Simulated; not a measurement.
# TiAl3: a faulty run and its cure

Intended: TiAl3, PBEsol, plane waves and PAW. The input:

```yaml
crystal:
  lattice:
    - [2.839677, 0.0, 0.0]
    - [0.0, 4.681264, 0.0]
    - [0.0, 0.0, 4.900742]
  atoms:
    - { symbol: Ti, position: [0.0, 2.3406, 0.8131] }
    - { symbol: Al, position: [1.4198, 2.3406, 3.2701] }
    - { symbol: Al, position: [1.4198, 0.0, 1.6217] }
    - { symbol: Al, position: [0.0, 0.0, 4.0965] }
basis:
  ecutwfc: 420
kpoints:
  mp_grid: { grid: [8, 4, 4] }
hamiltonian:
  xc: pbesol
scf:
  occupations: { method: gaussian, width: 0.1 }
  max_iter: 67
output:
  forces: true
  stress: true
  eigenvalues: true
```

Command:

```bash
dft run input.yaml --threads 1 --pin off --max-ram 2560MiB --backend cpu --events-out ev --progress --plain --runs-dir out
```

Output, shortened (HF is the Harris–Foulkes energy, dr2 the density residual in eV):

```text
Pseudopotential: Ti, paw, valence charge 12, recommended cutoff 420 eV (normal)
Pseudopotential: Al, paw, valence charge 3, recommended cutoff 420 eV (normal)
Crystal: 4 atoms, lattice volume = 65.147 Å³
Basis set: ecut = 420 eV, 1279 PW (Γ), exchange–correlation on 40×64×72 points (8 copies of the dense FFT grid, shifted against one another)
Bands: 15, of which v1, the nominal top of the filled ones, is band 11 counted from 1 (10 counted from 0)
Symmetry: 1 space group operations
Space group: P1 (ITA 1), of the structure as read, at distance tolerance 4.0e-5 Å
k-points: 68 of 128 (time reversal used)
PAW frozen core: Ti, regenerated for the run's functional, and the local potential with it (the file was generated under x = pbe(κ = 0.804, μ = 0.2195), c = pbe(β = 0.0667))
PAW frozen core: Al, regenerated for the run's functional, and the local potential with it (the file was generated under x = pbe(κ = 0.804, μ = 0.2195), c = pbe(β = 0.0667))
Initial density: superposition of atomic densities, corrected by the library's trained network
SCF iter   1: HF=-4043.638880 eV  Δρ=6.94e-3  dr2=4.61e-2
SCF iter   2: HF=-4043.632426 eV  Δρ=3.63e-3  dr2=1.32e-2
SCF iter   3: HF=-4043.630110 eV  Δρ=5.16e-4  dr2=3.16e-4
SCF iter   4: HF=-4043.630062 eV  Δρ=1.17e-4  dr2=1.25e-5
SCF iter   5: HF=-4043.630019 eV  Δρ=2.96e-5  dr2=6.10e-7
SCF iter   6: F=-4043.630019 eV  HF=-4043.630019 eV  Δρ=7.13e-6  dr2=4.13e-8
SCF 1 converged in 6 iterations: F = -4043.630019 eV  dr2 = 4.13e-8
SCF converged after 6 iterations
Free energy (F): -4043.630019 eV
E sigma→0 (E₀):  -4043.619595 eV
Entropy (-TS):   -0.020848 eV (-5.212 meV/atom)
Fermi energy:    9.069463 eV
--- Forces (eV/Å), atoms counted from 1 ---
  atom   1  Ti    -2.09457459     8.52464815    -2.67457084
  atom   2  Al     1.95639360     5.89598523     1.78352484
  atom   3  Al     1.67923956    -5.86746535    -1.01433165
  atom   4  Al    -1.54104553    -8.55328905     1.90539003
--- Stress (GPa, compression-positive) ---
       17.806229      -0.256138       1.147957
       -0.256138      39.839844      -3.817488
        1.147958      -3.817486      27.606889
  P = ⅓ Tr σ = 28.4177 GPa (284.177 kbar)
```

Question: The run converged, but its numbers aren't those of the intended crystal and state. Why?

Answer: The fault is Cartesian positions typed as fractional ones. The positions, taken modulo the cell, no longer form the crystal. The cure is fractional positions.

Fix (which also takes the mesh and iteration limit of the reference run):

```diff
 crystal:
   atoms:
-    - { symbol: Ti, position: [0.0, 2.3406, 0.8131] }
-    - { symbol: Al, position: [1.4198, 2.3406, 3.2701] }
-    - { symbol: Al, position: [1.4198, 0.0, 1.6217] }
-    - { symbol: Al, position: [0.0, 0.0, 4.0965] }
+    - { symbol: Ti, position: [0.0, 0.5, 0.165916] }
+    - { symbol: Al, position: [0.5, 0.5, 0.667271] }
+    - { symbol: Al, position: [0.5, 0.0, 0.330912] }
+    - { symbol: Al, position: [0.0, 0.0, 0.8359] }
 kpoints:
-  mp_grid: { grid: [8, 4, 4] }
+  mp_grid: { grid: [14, 10, 10] }
 scf:
-  max_iter: 67
```

Result of the mended run: no gap, a pressure of -2.44 GPa. The faulty run's energy lay 1.22 eV per atom higher.

Time of the mended run: 26 s on 1 thread of Intel(R) Xeon(R) Platinum 8488C (Sapphire Rapids) (shared host), peak memory 0.6 GiB.

This form isn't the usual stable structure of the compound.